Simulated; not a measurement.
# AlGaAs2: response to biaxial strain in the a-b plane

The task here is to estimate one member of a computed series from the others.

Computed with an electronic-structure code (DFT PBEsol, scalar-relativistic, plane waves, PAW, unless a step's input says otherwise).

2 further runs of the same task are left out: 2 set aside as unsound or not needed.

### The system as given

It takes space group R3m (No. 160, trigonal). The conventional cell has a = 4.009 Å, b = 4.009 Å, c = 19.633 Å, α = 90.00°, β = 90.00°, γ = 120.00°. Al (site symmetry 3m) has 4 As at 2.45 to 2.46 Å in its first shell of neighbours. Ga (site symmetry 3m) is surrounded by 4 As at 2.45 to 2.46 Å. Around As (site symmetry 3m) lie 3 Ga at 2.46 Å and 1 Al at 2.46 Å. Around As (site symmetry 3m) lie 3 Al at 2.45 Å and 1 Ga at 2.45 Å.

Structure file:

```cif
data_structure
_symmetry_space_group_name_H-M 'P 1'
_symmetry_Int_Tables_number 1
_cell_length_a 4.0085
_cell_length_b 4.0085
_cell_length_c 19.6329
_cell_angle_alpha 90.000
_cell_angle_beta 90.000
_cell_angle_gamma 120.000
_cell_volume 273.20
loop_
_atom_site_label
_atom_site_type_symbol
_atom_site_fract_x
_atom_site_fract_y
_atom_site_fract_z
_atom_site_occupancy
Al1 Al 0.00000 0.00000 0.00023 1
Al2 Al 0.66667 0.33333 0.33356 1
Al3 Al 0.33333 0.66667 0.66689 1
Ga1 Ga 0.33333 0.66667 0.16653 1
Ga2 Ga 0.00000 0.00000 0.49987 1
Ga3 Ga 0.66667 0.33333 0.83320 1
As1 As 0.66667 0.33333 0.20833 1
As2 As 0.33333 0.66667 0.04157 1
As3 As 0.33333 0.66667 0.54167 1
As4 As 0.00000 0.00000 0.37491 1
As5 As 0.00000 0.00000 0.87500 1
As6 As 0.66667 0.33333 0.70824 1
```

It goes back to an entry of the Materials Project, which need not be the stable form.

Set-up of the first run:

input.yaml

```yaml
crystal:
  lattice:
    - [4.0085388381, 0.0, 0.0]
    - [-2.004269419, 3.4714964658, 0.0]
    - [0.0, 0.0, 19.6329262605]
  atoms:
    - { symbol: Al, position: [0.0, 0.0, 0.0002282875] }
    - { symbol: Al, position: [0.6666666667, 0.3333333333, 0.3335616208] }
    - { symbol: Al, position: [0.3333333333, 0.6666666667, 0.6668949541] }
    - { symbol: Ga, position: [0.3333333333, 0.6666666667, 0.1665326451] }
    - { symbol: Ga, position: [0.0, 0.0, 0.4998659784] }
    - { symbol: Ga, position: [0.6666666667, 0.3333333333, 0.8331993118] }
    - { symbol: As, position: [0.6666666667, 0.3333333333, 0.2083324326] }
    - { symbol: As, position: [0.3333333333, 0.6666666667, 0.0415723015] }
    - { symbol: As, position: [0.3333333333, 0.6666666667, 0.5416657659] }
    - { symbol: As, position: [0.0, 0.0, 0.3749056348] }
    - { symbol: As, position: [0.0, 0.0, 0.8749990993] }
    - { symbol: As, position: [0.6666666667, 0.3333333333, 0.7082389682] }
basis:
  ecutwfc: 420
kpoints:
  mp_grid: { grid: [12, 12, 2] }
hamiltonian:
  xc: pbesol
scf:
  occupations: { method: gaussian, width: 0.02 }
output:
  forces: true
  stress: true
  eigenvalues: true
```

Command:

```
$ dft run input.yaml --threads 1 --pin off --max-ram 2560MiB --backend cpu --events-out ev --progress --plain --runs-dir out
```

Steps of the session up to this table: Reference cell for the strains; Band edges over the zone; At -2.0 %; The gap over the whole zone at -2.0 %; Strain +2.0 %; The gap over the whole zone at +2.0 %; The cell strained by -4.0 %; The gap over the whole zone at -4.0 %; The cell strained by +4.0 %; The gap over the whole zone at +4.0 %.

One table of the session follows, with a row left open; its other results are not shown here.

Lengths are those of the vectors of the cell that was run; stresses in GPa:

```
strain (%)  ΔE (meV/atom)  a (Å)  b (Å)   c (Å)  gap (eV)
      -4.0           38.9  3.848  3.848  20.050      0.72
      -2.0            9.3  3.928  3.928  19.836      0.98
      +0.0            0.0  4.009  4.009  19.633      0.82
      +2.0              ?      ?      ?       ?         ?
      +4.0           33.4  4.169  4.169  19.265      0.04
```

Estimate the missing values for strain (%) = +2.0.

Worked estimate for «ΔE (meV/atom)». A straight line through the neighbours (0.0, 0.0) and (4.0, 33.4) gives 0.0 + (33.4 − 0.0) × (2.0 − 0.0) / (4.0 − 0.0) = 16.7; a parabola fitted to 3 rows on both sides gives 8.0.

The run gave: ΔE (meV/atom): 8.8; a (Å): 4.089; b (Å): 4.089; c (Å): 19.442; gap (eV): 0.41. In «ΔE (meV/atom)» the line misses by +7.9 and the parabola by -0.8.

ΔE is over the unstrained cell. Stress in GPa, positive in compression, on the Cartesian axes of the input. Gaps are Kohn-Sham gaps over the whole zone.

Time and hardware: 10 of the runs behind this (inputs of 12 atoms) took 92 s to 5.4 min of wall time each (median 2.9 min), on one thread of Arm Neoverse V2 or Intel Xeon 6975P-C (Granite Rapids). Of these: PBEsol single point, 92 s; PBEsol cell relaxation (4 runs), 3.7 to 4 min each. Each time covers all that its run computed. The hosts were shared, so the times are rough. The program was a development build.
